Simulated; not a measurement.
Here is a calculation.

File input.yaml:

```yaml
crystal:
  lattice:
    - [-1.7780461642, 2.3367538595, 2.431506]
    - [1.7780461642, -2.3367538595, 2.431506]
    - [1.7780461642, 2.3367538595, -2.431506]
  atoms:
    - { symbol: Lu, position: [0.0, 0.0, 0.0] }
    - { symbol: C, position: [0.359785, 0.5, 0.859785] }
    - { symbol: C, position: [0.640215, 0.5, 0.140215] }
hamiltonian:
  xc: r2scan
  pseudopotentials: { kind: paw }
kpoints:
  mp_grid: { grid: [9, 9, 9] }
scf:
  occupations: { method: fermi_dirac, width: 0.05 }
output:
  forces: true
  stress: true
  eigenvalues: true
  write_density: true
  write_potential: true
  elf: true
  volumetric_format: npy
relax:
  f_tol: 0.01
  max_steps: 40
  cell: { stress_tol: 0.05, p_target: 30.0 }
```

Potentials or basis: built-in PAW.

Command:

```bash
$ dft run input.yaml --threads 2 --pin off --max-ram 5632MiB --backend cpu --events-out ev --progress --plain --runs-dir out
```

Task: What does it give for the space group after relaxing (to 0.05 Å)?

Result: Immm (No. 71).

Task: Predict the band gap on the k mesh.

Result: None (metal or under the smearing width).

Task: Estimate the relaxed cell.

Result: a = 3.592 Å, b = 3.592 Å, c = 3.592 Å, α = 124.62°, β = 104.00°, γ = 100.94°.

Final structure:
```xyz
3
Lattice="-1.6693 2.2116 2.2864 1.6693 -2.2116 2.2864 1.6693 2.2116 -2.2864" Properties=species:S:1:pos:R:3 pbc="T T T"
Lu    0.0000    0.0000    0.0000
C     1.6693    1.5701    0.0000
C     0.0000    0.6415    2.2864
```

 The run has no spin-orbit coupling, so splittings on Lu are missing.

Timing: the r2SCAN cell relaxation behind this (3 atoms in its input) needed 45 s of wall time on 2 threads of Arm Neoverse V2, with a peak memory of 0.55 GiB. The host was shared, so the time is rough. The program was a development build.
